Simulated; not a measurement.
# AlGa$_{3}$N$_{4}$ with In: from mixing energies to a miscibility estimate

Method: DFT r2SCAN, scalar-relativistic, plane waves, PAW. Run with 500 eV cutoff, 6×6×6 k-mesh, Gaussian smearing of 0.02 eV, no spin polarisation.

Starting point, cell and atoms relaxed:

```
Al Ga N
1.0
    -4.46534    4.46534    0.00000
     0.00000    4.46534   -4.46534
    -4.46534    0.00000   -4.46534
Al Ga N
2 6 8
Cartesian
  0.0000 0.0000 0.0000
  -4.4653 4.4653 -4.4653
  -2.2327 2.2327 0.0000
  -2.2327 2.2327 -4.4653
  -2.2327 0.0000 -2.2327
  -2.2327 4.4653 -2.2327
  0.0000 2.2327 -2.2327
  -4.4653 2.2327 -2.2327
  -5.5578 3.3729 -3.3729
  -1.0924 3.3729 -3.3729
  -5.5578 5.5578 -5.5578
  -1.0924 1.0924 -1.0924
  -3.3729 3.3729 -5.5578
  -3.3729 3.3729 -1.0924
  -3.3729 5.5578 -3.3729
  -3.3729 1.0924 -3.3729
```

In takes some of the 6 Ga sites (atoms counted from 1 above); cell and atoms relax within the symmetry of each ordered start. Mixing energies are taken at zero smearing, per mixed site, over the two end members in this structure (P-43m (215); 11.13 and 14.12 Å³/atom), which needn't be the usual structure of either.

The lowest cell of each fraction:

```json
{"x(In)": "0.167", "sites with In": "6", "ΔH (meV/site)": "82.6"}
{"x(In)": "0.500", "sites with In": "6 7 8", "ΔH (meV/site)": "122.8"}
{"x(In)": "0.667", "sites with In": "3 4 5 8", "ΔH (meV/site)": "125.2"}
{"x(In)": "0.833", "sites with In": "3 4 5 6 8", "ΔH (meV/site)": "71.3"}
```

Task: Read these as a regular solution, ΔH = Ω x(1 − x). What Ω does each fraction give, and does one Ω describe them?

Result:
| x(In) | x(1 − x) | Ω (meV) | ideal entropy (k_B/site) |
| --- | --- | --- | --- |
| 0.167 | 0.1389 | 595 | 0.451 |
| 0.500 | 0.2500 | 491 | 0.693 |
| 0.667 | 0.2222 | 564 | 0.637 |
| 0.833 | 0.1389 | 513 | 0.451 |

A least-squares fit gives Ω = 531 meV. The values spread by 104 meV, so the parabola is a rough summary: ordered cells differ in their arrangement as well as their fraction, and the curve can be lopsided.

Task: What does that say about mixing at finite temperature?

Result: Ω > 0 means a miscibility gap at low temperature. With ideal entropy the free energy Ωx(1 − x) + k_BT[x ln x + (1 − x) ln(1 − x)] loses its double well at T_c = Ω/2k_B = 3080 K. At 1000 K the spinodal, x(1 − x) = k_BT/2Ω, lies at x = 0.09 and 0.91. The end members differ by 8.2 % in mean lattice spacing, so strain energy is a likely large part of Ω. The estimate takes small ordered cells for a random alloy and leaves out vibrations, short-range order, melting and other structures, so it gives a scale, not a phase diagram.

Task: The gaps are 2.82 eV at x = 0, 0.84 eV at x = 1 and 2.19 eV at 0.167, 1.41 eV at 0.500, 1.14 eV at 0.667, 0.98 eV at 0.833. What bowing parameter b in E_g = (1 − x)E_0 + xE_1 − b x(1 − x) follows?

Result: b = 2.15 eV at x = 0.167, b = 1.70 eV at x = 0.500, b = 1.61 eV at x = 0.667, b = 1.39 eV at x = 0.833. One b doesn't fit: b itself varies with x where the atoms that mix differ much, the ordering differs from cell to cell, and the band edges can pass to another valley along the series. Gaps are generalised Kohn–Sham gaps, read on the k-mesh where the zone wasn't searched.

Cost: 7 runs of about 76 core-minutes in all, on Arm Neoverse V1 (shared hosts).